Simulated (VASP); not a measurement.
# GaP: band structure with TB-mBJ

Crystal: GaP.

```xyz
4
Lattice="3.8002 0.0000 0.0000 -1.9001 3.2911 0.0000 0.0000 0.0000 6.2690" Properties=species:S:1:pos:R:3 pbc="T T T"
Ga    1.9001    1.0970    3.1353
Ga    0.0000    2.1941    0.0008
P     1.9001    1.0970    5.4783
P     0.0000    2.1941    2.3438
```

Measurements of this composition are mostly on another form, of space group No. 216.

| Property | Result |
| --- | --- |
| Program | VASP 6.6.1 |
| Task | band structure |
| Functional | TB-mBJ |
| Potentials or basis | VASP PAW PBE potentials, release 64 (Ga_d, P) |
| Cutoff | 520 eV |
| k mesh | 9 × 9 × 6 |
| Occupations | gaussian, width 0.02 eV |
| Spin | no spin polarisation |
| Further INCAR settings | ALGO = Normal; EDIFF = 1e-07 |

```json
{
 "Band gap on the k mesh": "2.31 eV, indirect (least direct gap 2.36 eV)",
 "Band gap along the path": "2.29 eV, indirect (least direct gap 2.36 eV)"
}
```

Levels at the corners of the path, in eV from the valence-band top:
```
point  band 16  band 17  band 18  band 19  band 20  band 21
    Γ    -0.20     0.00     0.00     2.36     3.20     4.35
    M    -2.72    -2.36    -1.19     2.29     3.79     4.40
    M    -2.72    -2.36    -1.19     2.29     3.79     4.40
    K    -3.05    -3.05    -2.81     2.89     5.93     5.93
    K    -3.05    -3.05    -2.81     2.89     5.93     5.93
    Γ    -0.20     0.00     0.00     2.36     3.20     4.35
    Γ    -0.20     0.00     0.00     2.36     3.20     4.35
    A    -0.69    -0.69    -0.69     3.16     3.16     5.11
    A    -0.69    -0.69    -0.69     3.16     3.16     5.11
    L    -2.13    -2.07    -2.07     2.54     2.54     3.70
    L    -2.13    -2.07    -2.07     2.54     2.54     3.70
    H    -3.86    -1.73    -1.73     3.29     3.29     5.50
    H    -3.86    -1.73    -1.73     3.29     3.29     5.50
    A    -0.69    -0.69    -0.69     3.16     3.16     5.11
    L    -2.13    -2.07    -2.07     2.54     2.54     3.70
    M    -2.72    -2.36    -1.19     2.29     3.79     4.40
    K    -3.05    -3.05    -2.81     2.89     5.93     5.93
    H    -3.86    -1.73    -1.73     3.29     3.29     5.50
```

Wall time 2.9 min on 1 thread of Intel(R) Xeon(R) 6975P-C (Granite Rapids), with other jobs on the host, peak memory 0.26 GiB.
